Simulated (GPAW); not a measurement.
YbS, 2 atoms in the cell. Symmetry: Fm-3m, No. 225, cubic system. The conventional cell has a = 5.677 Å, b = 5.677 Å, c = 5.677 Å, α = 90.00°, β = 90.00°, γ = 90.00°. Yb (site symmetry m-3m) is surrounded by 6 S at 2.84 Å. S (site symmetry m-3m) is surrounded by 6 Yb at 2.84 Å. 

```yaml
Program: GPAW 26.7.0
Task: equation of state
Functional: LDA
Potentials_or_basis: the program's PAW data sets (release 1.2.1) made for this functional
Cutoff: 800 eV
Basis: pw
k_mesh: 6 × 6 × 6
Occupations: fermi-dirac, width 0.05 eV
Spin: collinear spin, ferromagnetic start
Starting_moments: "[1.0, 0.0] μB"
Maxiter: 150
Eos_scales: "[0.94, 0.96, 0.98, 1.0, 1.02, 1.04, 1.06]"
```

Potentials or basis: the program's PAW data sets (release 1.2.1) made for this functional, pw.

Command:

```bash
$ OMP_NUM_THREADS=1 python run.py
```

Hardware: 1 thread of Arm Neoverse V2, on a shared host.

Task: How long does it take, and how much memory?

Result: Wall time 7 min on 1 thread of Arm Neoverse V2, on a shared host, peak memory 0.47 GiB. Counts: scf iterations 105, plane waves 2229, bands 29, k points 16.
